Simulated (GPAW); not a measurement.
GaP: single point with PBE

GaP:

```
Ga P
1.0
     3.73641    0.00000    0.00000
    -1.86821    3.23583    0.00000
     0.00000    0.00000    6.15934
Ga P
2 2
Direct
  0.33333 0.66667 0.00005
  0.66667 0.33333 0.50005
  0.33333 0.66667 0.37395
  0.66667 0.33333 0.87395
```

Measurements of this composition are mostly on another form, of space group No. 216.

The cell isn't the ideal one: volume scaled by 0.92.

| Quantity | Value |
| --- | --- |
| Program | GPAW 26.7.0 |
| Task | single point |
| Functional | PBE |
| Potentials or basis | GPAW PAW data sets (gpaw-data 1.2.1) |
| Cutoff | 450 eV |
| Basis | pw |
| k mesh | 7 × 7 × 4 |
| Occupations | fermi-dirac, width 0.05 eV |
| Spin | no spin polarisation |

* Pressure: 14.5 GPa
* Largest force: 0.049 eV/Å
* Band gap on the k mesh: 1.48 eV, indirect (least direct gap 1.64 eV)

Forces in eV/Å, atoms in the order of the input:
```
Ga   0.000  0.000  0.049
Ga   0.000  0.000  0.049
P    0.000  0.000 -0.049
P    0.000  0.000 -0.049
```

Levels at points of the mesh, in eV from the valence-band top:
| k point | band 5 | band 6 | band 7 | band 8 | band 9 | band 10 | band 11 | band 12 |
| --- | --- | --- | --- | --- | --- | --- | --- | --- |
| (0.00, 0.00, 0.00) | -1.39 | -0.21 | 0.00 | 0.00 | 1.64 | 2.60 | 3.64 | 3.64 |
| (0.00, 0.00, 0.50) | -0.79 | -0.79 | -0.79 | -0.79 | 2.45 | 2.45 | 4.44 | 4.44 |

Run time: 11 s on 1 thread of Arm Neoverse V2 (shared host), peak memory 0.16 GiB.

Caveat: the cutoff is short for stress and forces, so pressures can be off by a GPa or more; an odd mesh through Γ misses points on the zone boundary, where band edges often lie.
